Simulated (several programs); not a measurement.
A 10-atom cell of CsCdBr3 from a published structure, relaxed with r2SCAN in the unnamed code, was computed with several methods. Space group P6_3/mmc (No. 194), hexagonal; conventional cell a = 7.766 Å, c = 6.764 Å, 35.33 Å³ an atom. Cs is surrounded by 12 Br at 3.88–4.07 Å; Cd is surrounded by 6 Br at 2.79 Å; Br is surrounded by 2 Cd at 2.79 Å and 4 Cs at 3.88–4.07 Å. Computed at 0 K without zero-point motion; spin polarisation is off.

```cif
data_structure
_symmetry_space_group_name_H-M 'P6_3/mmc'
_symmetry_Int_Tables_number 194
_cell_length_a 7.7663
_cell_length_b 7.7663
_cell_length_c 6.7644
_cell_angle_alpha 90.000
_cell_angle_beta 90.000
_cell_angle_gamma 120.000
_cell_volume 353.34
loop_
_atom_site_label
_atom_site_type_symbol
_atom_site_symmetry_multiplicity
_atom_site_Wyckoff_symbol
_atom_site_fract_x
_atom_site_fract_y
_atom_site_fract_z
_atom_site_occupancy
Cs1 Cs 2 c 0.33333 0.66667 0.25000 1
Cd1 Cd 2 a 0.00000 0.00000 0.00000 1
Br1 Br 6 h 0.32964 0.16482 0.25000 1
```

Gaps and times are for a single point on this cell; volume and bulk modulus come from each method's own relaxation or energy curve at fixed shape, which is too stiff where a cell has free coordinates or axes. Times are rough, from shared hosts (Arm Neoverse V1; NVIDIA H100 80GB HBM3), and each method has its own mesh and cell size. A double dagger marks a value from a curve with shape and coordinates held. PM6 (MOPAC), PM7 (MOPAC), GFN1-xTB (tblite), GFN2-xTB (tblite) treat a cluster of cells at its zone centre, which samples few k points: where these miss a band edge, the gap comes out too large for that reason alone. Gaps from k meshes are read at a limited set of points (mesh, symmetry points, PBE's band edges), so each method's own least gap may be somewhat smaller. xTB and the PM methods were fitted mostly to molecules, and can miss a solid's gap by electronvolts. Minimal bases can be far off for gaps. Times of the plane-wave rungs are withheld (a dash), since they come from other jobs, hosts and meshes; the meshes of hybrids and Hartree-Fock don't converge their gaps to the digits shown. d marks a direct gap, i an indirect one (no mark: not told apart), a dash a value that wasn't computed or didn't pass its checks.

| method | kind | gap (eV) | own volume (Å³/atom) | bulk modulus (GPa) | atoms computed | processor time |
| --- | --- | --- | --- | --- | --- | --- |
| GFN1-xTB (tblite) | tight binding | 2.01 | – | – | cluster | – |
| GFN2-xTB (tblite) | tight binding | 4.35 | – | – | cluster | – |
| PM6 (MOPAC) | semi-empirical | 6.37 | – | – | cluster | – |
| PM7 (MOPAC) | semi-empirical | 7.37 | 34.52‡ | 55‡ | cluster | – |
| light PBE (260 eV, its own mesh) | light plane-wave | 3.00 d | – | – | 10 | 10 s |
| PBE/SZV (CP2K) | small basis | 2.80 d | – | – | 10 | – |
| PBE+SOC | semilocal | 2.84 d | – | – | 10 | – |
| PBE/DZVP (CP2K) | small basis | 3.03 d | 37.35‡ | 23‡ | 10 | – |
| PBE | semilocal | 2.97 d | 37.40 | 23‡ | 10 | – |
| HSE06 | hybrid | 4.14 d | – | – | 10 | – |
| r2SCAN | semilocal | 3.60 d | 35.33 | 28‡ | 10 | – |
| PBE0 | hybrid | 4.83 d | – | – | 10 | – |

Problem. How far from the measured values lie the methods that can be set against them?

Solution.
- Volume, measured 34.87 Å³ an atom: PBE +7.3 %, r2SCAN +1.3 %.
The calculations are for a static lattice; samples hold vibrations, temperature and, in optical gaps, excitons. A measured value is shown where most reports agree with it, and only for the quantities listed. Sources: 34.87 Å³ an atom (293 K; Crystallography Open Database).

Only the rows marked +SOC include spin-orbit coupling.
